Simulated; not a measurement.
The system is Bi2Te2Se.

```
CELL_PARAMETERS angstrom
2.16097 1.24764 10.58557
-2.16097 1.24764 10.58557
0.00000 -2.49527 10.58557
ATOMIC_POSITIONS crystal
Bi 0.39172 0.39172 0.39172
Bi 0.60828 0.60828 0.60828
Te 0.78040 0.78040 0.78040
Te 0.21960 0.21960 0.21960
Se 0.00000 0.00000 0.00000
```

The cell is a database's computed one.

| Quantity | Value |
| --- | --- |
| Program | unnamed code |
| Task | relaxation of cell and atoms |
| Functional | BLYP |
| Potentials or basis | built-in PAW |
| Cutoff | 420 eV (not typed: the program's choice for these potentials) |
| k mesh | 7 × 7 × 7 |
| Occupations | fermi-dirac, width 0.05 eV |
| Spin | no spin polarisation |

At the start: volume 34.25 Å³/atom.

Question: Where does the relaxation end?

Answer: It ends after 19 steps and the volume is 50.44 Å³/atom (+47.3 %); space group R-3m (No. 166, to 0.05 Å).

The path:
| step | energy change (eV) | largest force (eV/Å) | volume (Å³) |
| --- | --- | --- | --- |
| 1 | 0.0000 | 0.3444 | 171.24 |
| 2 | -0.1636 | 0.1799 | 195.33 |
| 3 | -0.1975 | 0.0713 | 196.20 |
| 4 | -0.2175 | 0.0474 | 200.56 |
| 5 | -0.2225 | 0.0030 | 205.97 |
| 6 | -0.2226 | 0.0025 | 206.77 |
| 7 | -0.2319 | 0.0019 | 206.77 |
| 8 | -0.2359 | 0.0120 | 211.58 |
| 9 | -0.2411 | 0.0201 | 220.29 |
| 10 | -0.2434 | 0.0150 | 229.14 |
| 11 | -0.2433 | 0.0147 | 230.65 |
| 12 | -0.2434 | 0.0011 | 230.32 |
| 13 | -0.2478 | 0.0009 | 230.32 |
| 14 | -0.2484 | 0.0026 | 233.18 |
| 15 | -0.2495 | 0.0197 | 242.06 |
| 16 | -0.2495 | 0.0267 | 250.80 |
| 17 | -0.2496 | 0.0046 | 251.51 |
| 18 | -0.2496 | 0.0003 | 252.19 |
| 19 | -0.2524 | 0.0004 | 252.19 |

Final structure:
```
CELL_PARAMETERS angstrom
2.23047 1.28776 14.63362
-2.23047 1.28776 14.63362
0.00000 -2.57552 14.63362
ATOMIC_POSITIONS crystal
Bi 0.37704 0.37704 0.37704
Bi 0.62296 0.62296 0.62296
Te 0.75041 0.75041 0.75041
Te 0.24959 0.24959 0.24959
Se 0.00000 0.00000 0.00000
```

Caveat: the volume moved by over 15 %; the plane-wave basis is chosen anew once the cell has moved, so the energies of steps on either side of that aren't comparable; the PAW data sets come from PBE, with cores solved anew for the run's functional, which leaves a small shift of forces and pressure.

Timing: the BLYP cell relaxation behind this (5 atoms in its input) took 7.5 min of wall time on 2 threads of Intel Xeon at 2.5 GHz (Skylake/Cascade Lake), with a peak memory of 0.81 GiB. Command: `dft run input.yaml --threads 2 --pin off --max-ram 5632MiB --backend cpu --events-out ev --progress --plain --runs-dir out`. The host was shared, and the program was a development build.
